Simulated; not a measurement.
A 6-atom cell of MoSeS (P3m1) from a materials database, relaxed with r2SCAN+rVV10 in a plane-wave code: it is trigonal, P3m1 (No. 156); conventional cell a = 3.236 Å, c = 12.767 Å, 19.30 Å³ an atom. Mo has 6 S at 2.42 Å; Mo has 6 Se at 2.51 Å; Se has 3 Mo at 2.51 Å; S has 3 Mo at 2.42 Å. The primitive cell holds 6 atoms in 115.82 Å³. The values are computed, spin-unpolarised, and not measurements.

Computed values: PBE gives a gap of 0.60 eV and PBE0 (25 % exact exchange) 1.63 eV; one over PBE's mean ε∞ is 0.077. HSE06 (6×6×2) gives a least gap of 0.99 eV and a least direct gap of 1.11 eV.

**What is the density?** The cell holds 2 Mo, 2 Se, 2 S: M = 2×95.950 + 2×78.971 + 2×32.060 = 413.96 u in V = 115.82 Å³. ρ = 1.66054 × M/V = 1.66054 × 413.96/115.82 = 5.935 g/cm³, for the static r2SCAN+rVV10 lattice.

**Taking the gap as linear in the share of unscreened exchange, estimate the gap of the hybrid whose share is 1/ε∞.** The slope is (1.63 − 0.60)/0.25 = 4.12 eV per unit share, so E_g ≈ 0.60 + 4.12 × 0.077 = 0.92 eV. The run with that share gives 0.91 eV (6×6×2 mesh), -0.01 eV from the straight line.

**At what wavelength does absorption set in by HSE06, excitons left aside?** λ = 1239.84 eV nm/E: 1252 nm for the least gap, where it needs phonons and is weak, and 1117 nm for direct transitions. That lies in the infrared.

Spin-orbit coupling is left out.

The meshes of the hybrids are coarse, so their gaps aren't converged to the digits shown.

Time and hardware: 8 timed runs behind this (inputs of 6 atoms) took 1.6 to 70 s of wall time each (median 39 s), on 4 threads of AMD EPYC 9R45 (Zen 5). Among them: PBE band structure, 2.6 s; r2SCAN+rVV10 relaxation, 33 s; PBE0 single point, 44 s; HSE06 single point, 44 s. This isn't a like-for-like benchmark. The hosts were shared with other jobs. The program was a development build.
